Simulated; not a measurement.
Runs of the program on Ba2NF. It takes space group P4/mmm (No. 123, tetragonal). The conventional cell has a = 4.108 Å, b = 4.108 Å, c = 5.599 Å, α = 90.00°, β = 90.00°, γ = 90.00°. Around Ba (site symmetry 4/mmm) lie 2 F at 2.80 Å and 4 N at 2.90 Å. Around Ba (site symmetry 4/mmm) lie 2 N at 2.80 Å and 4 F at 2.90 Å. F (site symmetry 4/mmm) is surrounded by 6 Ba at 2.80 to 2.90 Å. N (site symmetry 4/mmm) has 6 Ba at 2.80 to 2.90 Å as nearest neighbours. The cell comes from a database or a generator and needn't be the stable form of this composition.

```csv
share of exact exchange,mesh quality,gap on the mesh (eV),pressure (GPa)
0.5,not flagged,1.19,-2.9
0.1,coarse,none,-1.3
0.3,not flagged,0.49,-2.0
0.4,not flagged,0.84,-2.4
0.15,coarse,none,(a)
0.2,not flagged,(d),-1.6
0.05,coarse,none,(c)
0.25,not flagged,(b),-1.8
```

Alike in all rows: task single point; level HSE06 form with a typed share of exact exchange; potentials or basis built-in PAW; no spin polarisation; cell as given; k mesh 4 × 4 × 3; cutoff (eV) 420; smearing fermi-dirac 0.05 eV.

**Question.** Fill in the values left out.

**Answer.** (a) -1.4; (b) 0.32; (c) -1.1; (d) 0.16.

Caveats: some runs use coarse meshes; the PAW data sets come from PBE, with cores solved anew for the run's functional, which leaves a small shift of forces and pressure; the thresholds are loose for stress; odd divisions of the mesh miss points on the zone boundary, where band edges often lie, so the gap on the mesh can be too wide (some runs); spin-orbit coupling is left out, which moves the levels of the heavy elements (some runs).

A k mesh can miss the band edges, and the runs leave out spin-orbit coupling on Ba.

A gap of «none» marks a metal or a gap under the smearing width.

Cost: 8 timed runs behind this (inputs of 4 atoms) needed 33 to 64 s of wall time each (median 46 s), on 2 threads of Intel Xeon at 2.7 GHz. Launch command: `dft run input.yaml --threads 2 --pin off --max-ram 5632MiB --backend cpu --events-out ev --progress --plain --runs-dir out`. The hosts were shared, and the program was a development build.
